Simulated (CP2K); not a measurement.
# NbW (Cmmm) in CP2K: reference runs

Reference runs on NbW: the cell as given and a disturbed copy, and energy against volume gives the equilibrium volume and stiffness.

Program: CP2K 2026.2. These are calculated values, not measurements. Logs are shortened: lines on timing, memory, paths and dates and some standing lists are left out, and cuts for length are marked.

## (1) The crystal as given

The structure is orthorhombic, space group Cmmm (No. 65). Conventional cell: a = 3.235 Å, b = 4.547 Å, c = 4.598 Å, α = 90.00°, β = 90.00°, γ = 90.00°. W (site symmetry mmm) has 4 W at 2.79 Å and 4 Nb at 2.81 Å as nearest neighbours. Nb (site symmetry mmm) has 4 Nb at 2.79 Å and 4 W at 2.81 Å as nearest neighbours.

The cell comes from a database or a generator and needn't be the stable form of this composition.

## (2) Single point, PBE

Contents of nbw_scf.inp:

```
&GLOBAL
  PROJECT nbw_scf
  RUN_TYPE ENERGY_FORCE
  PRINT_LEVEL LOW
&END GLOBAL
&FORCE_EVAL
  METHOD QS
  STRESS_TENSOR ANALYTICAL
  &DFT
    BASIS_SET_FILE_NAME BASIS_MOLOPT_UZH
    POTENTIAL_FILE_NAME POTENTIAL_UZH
    &MGRID
      CUTOFF 450
      REL_CUTOFF 60
      NGRIDS 5
    &END MGRID
    &QS
      METHOD GPW
      EPS_DEFAULT 1.0E-10
    &END QS
    &KPOINTS
      SCHEME MONKHORST-PACK 10 10 6
      GAMMA_CENTERED T
      SYMMETRY T
      SYMMETRY_BACKEND SPGLIB
    &END KPOINTS
    &SCF
      SCF_GUESS ATOMIC
      EPS_SCF 1.0E-6
      MAX_SCF 100
      ADDED_MOS 16
      CHOLESKY OFF
      EPS_EIGVAL 1.0E-7
      &DIAGONALIZATION ON
        ALGORITHM STANDARD
      &END DIAGONALIZATION
      &MIXING ON
        METHOD BROYDEN_MIXING
        ALPHA 0.4
        BETA 1.5
        NBUFFER 8
      &END MIXING
      &SMEAR ON
        METHOD FERMI_DIRAC
        ELECTRONIC_TEMPERATURE [K] 580.226
      &END SMEAR
    &END SCF
    &XC
      &XC_FUNCTIONAL PBE
      &END XC_FUNCTIONAL
    &END XC
    &PRINT
      &KPOINTS ON
      &END KPOINTS
      &MULLIKEN ON
      &END MULLIKEN
      &MO ON
        ENERGIES T
        OCCUPATION_NUMBERS T
        &EACH
          QS_SCF 0
        &END EACH
        ADD_LAST NUMERIC
      &END MO
      &LOWDIN ON
      &END LOWDIN
      &HIRSHFELD ON
        SHAPE_FUNCTION DENSITY
      &END HIRSHFELD
    &END PRINT
  &END DFT
  &SUBSYS
    &CELL
      A 2.7902430850 0.0000000000 0.0000000000
      B -0.9150821768 2.6359212969 0.0000000000
      C 0.0000000000 0.0000000000 4.5984946638
      PERIODIC XYZ
    &END CELL
    &COORD
      SCALED
      W   0.5000000000 0.5000000000 0.5000000000
      Nb  0.0000000000 0.0000000000 0.0000000000
    &END COORD
    &KIND W
      BASIS_SET TZVP-MOLOPT-PBE-GTH-q14
      POTENTIAL GTH-PBE-q14
    &END KIND
    &KIND Nb
      BASIS_SET TZVP-MOLOPT-PBE-GTH-q13
      POTENTIAL GTH-PBE-q13
    &END KIND
    &PRINT
      &ATOMIC_COORDINATES ON
      &END ATOMIC_COORDINATES
      &CELL ON
      &END CELL
    &END PRINT
  &END SUBSYS
  &PRINT
    &FORCES ON
    &END FORCES
    &STRESS_TENSOR ON
    &END STRESS_TENSOR
  &END PRINT
&END FORCE_EVAL
```

Potentials or basis: POTENTIAL_UZH W GTH-PBE-q14, Nb GTH-PBE-q13; TZVP-MOLOPT-PBE-GTH basis.

Run with:

```bash
$ OMP_NUM_THREADS=1 cp2k.psmp -i nbw_scf.inp -o nbw_scf.out
```

nbw_scf.out:

```text

 CP2K| version string:                                       CP2K version 2026.2
 CP2K| Input file name                                               nbw_scf.inp

 GLOBAL| Force Environment number                                              1
 GLOBAL| Basis set file name                                    BASIS_MOLOPT_UZH
 GLOBAL| Potential file name                                       POTENTIAL_UZH
 GLOBAL| MM Potential file name                                     MM_POTENTIAL
 GLOBAL| Coordinate file name                                      __STD_INPUT__
 GLOBAL| Method name                                                        CP2K
 GLOBAL| Project name                                                    nbw_scf
 GLOBAL| Run type                                                   ENERGY_FORCE
 GLOBAL| FFT library                                                       FFTW3
 GLOBAL| Diagonalization library                                       ScaLAPACK
 GLOBAL| Cholesky decomposition library                                ScaLAPACK
 GLOBAL| DGEMM library                                                      BLAS
 GLOBAL| Direct generalized diagonalization requested                          F
 GLOBAL| Matrix multiplication library                                 ScaLAPACK
 GLOBAL| Global print level                                                  LOW
 GLOBAL| Total number of message passing processes                             1
 GLOBAL| Number of threads for this process                                    1
 GLOBAL| CPU model name                          Intel(R) Xeon(R) Platinum 8488C

 CELL| Volume [angstrom^3]:                                            33.821290
 CELL| Vector a [angstrom]:       2.790     0.000     0.000   |a| =     2.790243
 CELL| Vector b [angstrom]:      -0.915     2.636     0.000   |b| =     2.790243
 CELL| Vector c [angstrom]:       0.000     0.000     4.598   |c| =     4.598495
 CELL| Angle (b,c), alpha [degree]:                                    90.000000
 CELL| Angle (a,c), beta  [degree]:                                    90.000000
 CELL| Angle (a,b), gamma [degree]:                                   109.144873
 CELL| Numerically orthorhombic:                                              NO
 CELL| Periodicity                                                           XYZ

 CELL_REF| Volume [angstrom^3]:                                        33.821290
 CELL_REF| Vector a [angstrom     2.790     0.000     0.000   |a| =     2.790243
 CELL_REF| Vector b [angstrom    -0.915     2.636     0.000   |b| =     2.790243
 CELL_REF| Vector c [angstrom     0.000     0.000     4.598   |c| =     4.598495
 CELL_REF| Angle (b,c), alpha [degree]:                                90.000000
 CELL_REF| Angle (a,c), beta  [degree]:                                90.000000
 CELL_REF| Angle (a,b), gamma [degree]:                               109.144873
 CELL_REF| Numerically orthorhombic:                                          NO
 CELL_REF| Periodicity                                                       XYZ

 GENERATE|  Preliminary Number of Bonds generated:                             0
 GENERATE|  Achieved consistency in connectivity generation.

 *******************************************************************************
 *******************************************************************************
[... 139 lines left out ...]
  Core Hamiltonian energy:                                     45.65622561878214
  Hartree energy:                                              49.66048587217023
  Exchange-correlation energy:                                -14.56212333146740
  Electronic entropic energy:                                  -0.00046319364057
  Fermi energy:                                                 0.54570064275935

  Total energy:                                              -124.77778051694425
  Total energy (extrapolated to T->0):                       -124.77754892012396

 MO| EIGENVALUES AND OCCUPATION NUMBERS FOR K POINT 1
 MO|
 MO|  Index      Eigenvalue [a.u.]        Eigenvalue [eV]             Occupation
 MO|      1              -2.143236             -58.320420               2.000000
 MO|      2              -1.434571             -39.036667               2.000000
 MO|      3              -0.855627             -23.282784               2.000000
 MO|      4              -0.847874             -23.071826               2.000000
 MO|      5              -0.840039             -22.858628               2.000000
 MO|      6              -0.586143             -15.949771               2.000000
[... 490 lines left out ...]
 MO|     29               1.490750              40.565377               0.000000
 MO|     30               1.506888              41.004520               0.000000
 MO| Sum:                                                              27.816353
 MO| E(Fermi):            0.545701 a.u.         14.849270 eV

 [... the levels of further k-points ...]

 !-----------------------------------------------------------------------------!
                     Mulliken Population Analysis

 #  Atom  Element  Kind  Atomic population                           Net charge
       1     W        1         14.270595                             -0.270595
       2     Nb       2         12.729405                              0.270595
 # Total charge                             27.000000                 -0.000000

 !-----------------------------------------------------------------------------!

 !-----------------------------------------------------------------------------!
                           Hirshfeld Charges

  #Atom  Element  Kind  Ref Charge     Population                    Net charge
      1       W      1      14.000         14.084                        -0.084
      2       Nb     2      13.000         12.916                         0.084

  Total Charge                                                            0.000
 !-----------------------------------------------------------------------------!

 LOWDIN POPULATION ANALYSIS

 #  Atom  Element  Kind  Atomic population                           Net charge
       1     W        1         13.921107                              0.078893
       2     Nb       2         13.078893                             -0.078893
 # Total charge                             27.000000                 -0.000000

 ENERGY| Total FORCE_EVAL ( QS ) energy [hartree]           -124.777780587973240

 FORCES| Atomic forces [hartree/bohr]
 FORCES|   Atom     x               y               z               |f|
 FORCES|      1 -2.31178874E-15  8.19352798E-15 -2.45583183E-14   2.59921000E-14
 FORCES|      2  3.99611213E-15  2.11955823E-13 -3.10153969E-14   2.14250309E-13
 FORCES| Sum     1.68432339E-15  2.20149351E-13 -5.55737152E-14
 FORCES| Total atomic force                                       2.27061691E-13

 STRESS| Analytical stress tensor [bar]
 STRESS|                        x                   y                   z
 STRESS|      x        5.63400788541E+03  -2.46073607993E+03   9.72312252880E-09
 STRESS|      y       -2.46073607993E+03   3.92548813981E+03   7.47818562749E-09
 STRESS|      z        9.72312252880E-09   7.47818562749E-09   9.86237101454E+03
 STRESS| 1/3 Trace                                             6.47395567992E+03
 STRESS| Determinant                                           1.58399630402E+11

 STRESS| Eigenvectors and eigenvalues of the analytical stress tensor [bar]
 STRESS|                        1                   2                   3
 STRESS| Eigenvalues   2.17494821506E+03   7.38454781017E+03   9.86237101454E+03
 STRESS|      x           0.579674021440      0.814848469881      0.000000000002
 STRESS|      y           0.814848469881     -0.579674021440      0.000000000000
 STRESS|      z          -0.000000000002     -0.000000000001      1.000000000000
```

Run time: 2.5 min. Hardware: 1 thread of Intel Xeon Platinum 8488C (Sapphire Rapids), shared host; peak memory 0.47 GiB.

Results:

* Free energy: -3395.3761 eV
* Pressure: 0.6 GPa
* Band gap on the k mesh: none (metal or under the smearing width)
* Mulliken charges: W -0.27; Nb +0.27 e
* Hirshfeld charges: W -0.08; Nb +0.08 e

Stress tensor (GPa, compression positive):
```
 0.56 -0.25  0.00
-0.25  0.39  0.00
 0.00  0.00  0.99
```

Caveat: Mulliken charges move with the basis; the basis of atomic orbitals isn't converged, which shifts pressures, moduli and gaps. Spin-orbit coupling is left out, which matters for the levels of W.

## (3) Single point, PBE, 16.91 Å³/atom

Contents of nbw_eos.inp:

```
&GLOBAL
  PROJECT nbw_eos
  RUN_TYPE ENERGY_FORCE
  PRINT_LEVEL LOW
&END GLOBAL
&FORCE_EVAL
  METHOD QS
  STRESS_TENSOR ANALYTICAL
  &DFT
    BASIS_SET_FILE_NAME BASIS_MOLOPT_UZH
    POTENTIAL_FILE_NAME POTENTIAL_UZH
    &MGRID
      CUTOFF 450
      REL_CUTOFF 60
      NGRIDS 4
    &END MGRID
    &QS
      METHOD GPW
      EPS_DEFAULT 1.0E-10
    &END QS
    &KPOINTS
      SCHEME MONKHORST-PACK 10 10 6
      GAMMA_CENTERED T
      SYMMETRY T
      SYMMETRY_BACKEND SPGLIB
    &END KPOINTS
    &SCF
      SCF_GUESS ATOMIC
      EPS_SCF 1.0E-6
      MAX_SCF 100
      ADDED_MOS 16
      CHOLESKY OFF
      EPS_EIGVAL 1.0E-7
      &DIAGONALIZATION ON
        ALGORITHM STANDARD
      &END DIAGONALIZATION
      &MIXING ON
        METHOD BROYDEN_MIXING
        ALPHA 0.4
        BETA 1.5
        NBUFFER 8
      &END MIXING
      &SMEAR ON
        METHOD FERMI_DIRAC
        ELECTRONIC_TEMPERATURE [K] 580.226
      &END SMEAR
    &END SCF
    &XC
      &XC_FUNCTIONAL
        &GGA_X_PBE
        &END GGA_X_PBE
        &GGA_C_PBE
        &END GGA_C_PBE
      &END XC_FUNCTIONAL
    &END XC
    &PRINT
      &KPOINTS ON
      &END KPOINTS
      &MULLIKEN ON
      &END MULLIKEN
      &MO ON
        ENERGIES T
        OCCUPATION_NUMBERS T
        &EACH
          QS_SCF 0
        &END EACH
        ADD_LAST NUMERIC
      &END MO
    &END PRINT
  &END DFT
  &SUBSYS
    &CELL
      ABC 2.7902430850 2.7902430851 4.5984946638
      ALPHA_BETA_GAMMA 90.0000000000 90.0000000000 109.1448732474
      PERIODIC XYZ
    &END CELL
    &COORD
      SCALED
      W   0.5000000000 0.5000000000 0.5000000000
      Nb  0.0000000000 0.0000000000 0.0000000000
    &END COORD
    &KIND W
      BASIS_SET TZVP-MOLOPT-PBE-GTH-q14
      POTENTIAL GTH-PBE-q14
    &END KIND
    &KIND Nb
      BASIS_SET TZVP-MOLOPT-PBE-GTH-q13
      POTENTIAL GTH-PBE-q13
    &END KIND
    &PRINT
      &ATOMIC_COORDINATES ON
      &END ATOMIC_COORDINATES
      &CELL ON
      &END CELL
      &SYMMETRY ON
      &END SYMMETRY
    &END PRINT
  &END SUBSYS
  &PRINT
    &FORCES ON
    &END FORCES
    &STRESS_TENSOR ON
    &END STRESS_TENSOR
  &END PRINT
&END FORCE_EVAL
```

Potentials or basis: POTENTIAL_UZH W GTH-PBE-q14, Nb GTH-PBE-q13; TZVP-MOLOPT-PBE-GTH basis.

Run with:

```bash
$ OMP_NUM_THREADS=1 cp2k.psmp -i nbw_eos.inp -o nbw_eos.out
```

Wall time 2.5 min (1 thread of Intel Xeon Platinum 8488C (Sapphire Rapids), shared host); peak memory 0.46 GiB.

It converged, with:

```
Free energy            : -3395.3759 eV
Pressure               : 0.6 GPa
Band gap on the k mesh : none (metal or under the smearing width)
Mulliken charges       : W -0.27; Nb +0.27 e
```

Caveat: Mulliken charges move with the basis; the basis of atomic orbitals isn't converged, which shifts pressures, moduli and gaps.

## (4) Single point, PBE, 16.57 Å³/atom (volume scaled by 0.98)

nbw_eos.inp: that of step 3 with these lines changed.

```diff
@@ -11,2 +11,3 @@
     POTENTIAL_FILE_NAME POTENTIAL_UZH
+    WFN_RESTART_FILE_NAME previous-RESTART.kp
     &MGRID
@@ -27,3 +28,3 @@
     &SCF
-      SCF_GUESS ATOMIC
+      SCF_GUESS RESTART
       EPS_SCF 1.0E-6
@@ -72,4 +73,4 @@
     &CELL
-      ABC 2.7902430850 2.7902430851 4.5984946638
-      ALPHA_BETA_GAMMA 90.0000000000 90.0000000000 109.1448732474
+      ABC 2.7715160571 2.7715160571 4.5676313536
+      ALPHA_BETA_GAMMA 90.0000000000 90.0000000000 109.1448732468
       PERIODIC XYZ
```

Run with:

```bash
$ OMP_NUM_THREADS=1 cp2k.psmp -i nbw_eos.inp -o nbw_eos.out
```

Wall time 2.3 min (1 thread of Intel Xeon Platinum 8488C (Sapphire Rapids), shared host); peak memory 0.46 GiB.

Results (log left out):

| Property | Result |
| --- | --- |
| Free energy | -3395.3629 eV |
| Pressure | 5.6 GPa |
| Band gap on the k mesh | none (metal or under the smearing width) |
| Mulliken charges | W -0.24; Nb +0.24 e |

Caveat: Mulliken charges move with the basis; the basis of atomic orbitals isn't converged, which shifts pressures, moduli and gaps.

## (5) Single point, PBE, 17.25 Å³/atom (volume scaled by 1.02)

nbw_eos.inp: that of step 4 with these lines changed.

```diff
@@ -73,4 +73,4 @@
     &CELL
-      ABC 2.7715160571 2.7715160571 4.5676313536
-      ALPHA_BETA_GAMMA 90.0000000000 90.0000000000 109.1448732468
+      ABC 2.8087220546 2.8087220547 4.6289491584
+      ALPHA_BETA_GAMMA 90.0000000000 90.0000000000 109.1448732476
       PERIODIC XYZ
```

Run with:

```bash
$ OMP_NUM_THREADS=1 cp2k.psmp -i nbw_eos.inp -o nbw_eos.out
```

Run time: 2.1 min. Hardware: 1 thread of Intel Xeon Platinum 8488C (Sapphire Rapids), shared host; peak memory 0.45 GiB.

It converged, with:

| Property | Result |
| --- | --- |
| Free energy | -3395.3691 eV |
| Pressure | -3.8 GPa |
| Band gap on the k mesh | none (metal or under the smearing width) |
| Mulliken charges | W -0.31; Nb +0.31 e |

Caveat: Mulliken charges move with the basis; the basis of atomic orbitals isn't converged, which shifts pressures, moduli and gaps.

## (6) Single point, PBE, 16.23 Å³/atom (volume scaled by 0.96)

nbw_eos.inp: that of step 5 with these lines changed.

```diff
@@ -73,4 +73,4 @@
     &CELL
-      ABC 2.8087220546 2.8087220547 4.6289491584
-      ALPHA_BETA_GAMMA 90.0000000000 90.0000000000 109.1448732476
+      ABC 2.7525324746 2.7525324747 4.5363452254
+      ALPHA_BETA_GAMMA 90.0000000000 90.0000000000 109.1448732477
       PERIODIC XYZ
```

Potentials or basis: POTENTIAL_UZH W GTH-PBE-q14, Nb GTH-PBE-q13; TZVP-MOLOPT-PBE-GTH basis.

Run with:

```bash
$ OMP_NUM_THREADS=1 cp2k.psmp -i nbw_eos.inp -o nbw_eos.out
```

Wall time 2.4 min (1 thread of Intel Xeon Platinum 8488C (Sapphire Rapids), shared host); peak memory 0.47 GiB.

The run converged. Its results:

* Free energy: -3395.3279 eV
* Pressure: 11.1 GPa
* Band gap on the k mesh: none (metal or under the smearing width)
* Mulliken charges: W -0.20; Nb +0.20 e

Caveat: Mulliken charges move with the basis; the basis of atomic orbitals isn't converged, which shifts pressures, moduli and gaps.

## (7) Single point, PBE, 17.59 Å³/atom (volume scaled by 1.04)

nbw_eos.inp: that of step 6 with these lines changed.

```diff
@@ -73,4 +73,4 @@
     &CELL
-      ABC 2.7525324746 2.7525324747 4.5363452254
-      ALPHA_BETA_GAMMA 90.0000000000 90.0000000000 109.1448732477
+      ABC 2.8269610205 2.8269610206 4.6590081120
+      ALPHA_BETA_GAMMA 90.0000000000 90.0000000000 109.1448732474
       PERIODIC XYZ
```

Run with:

```bash
$ OMP_NUM_THREADS=1 cp2k.psmp -i nbw_eos.inp -o nbw_eos.out
```

It took 2.3 min on 1 thread of Intel Xeon Platinum 8488C (Sapphire Rapids), shared host; peak memory 0.46 GiB.

Results (log left out):

| Item | Value |
| --- | --- |
| Free energy | -3395.3443 eV |
| Pressure | -7.8 GPa |
| Band gap on the k mesh | none (metal or under the smearing width) |
| Mulliken charges | W -0.34; Nb +0.34 e |

Caveat: Mulliken charges move with the basis; the basis of atomic orbitals isn't converged, which shifts pressures, moduli and gaps.

## (8) Single point, PBE, 15.90 Å³/atom (volume scaled by 0.94)

nbw_eos.inp: that of step 7 with these lines changed.

```diff
@@ -73,4 +73,4 @@
     &CELL
-      ABC 2.8269610205 2.8269610206 4.6590081120
-      ALPHA_BETA_GAMMA 90.0000000000 90.0000000000 109.1448732474
+      ABC 2.7332833660 2.7332833660 4.5046214937
+      ALPHA_BETA_GAMMA 90.0000000000 90.0000000000 109.1448732470
       PERIODIC XYZ
```

Run with:

```bash
$ OMP_NUM_THREADS=1 cp2k.psmp -i nbw_eos.inp -o nbw_eos.out
```

Run time: 3.3 min. Hardware: 1 thread of Intel Xeon Platinum 8488C (Sapphire Rapids), shared host; peak memory 0.47 GiB.

The run converged. Its results:

* Free energy: -3395.2685 eV
* Pressure: 17.2 GPa
* Band gap on the k mesh: none (metal or under the smearing width)
* Mulliken charges: W -0.16; Nb +0.16 e

Caveat: Mulliken charges move with the basis; the basis of atomic orbitals isn't converged, which shifts pressures, moduli and gaps.

[end of part 1 of 2]
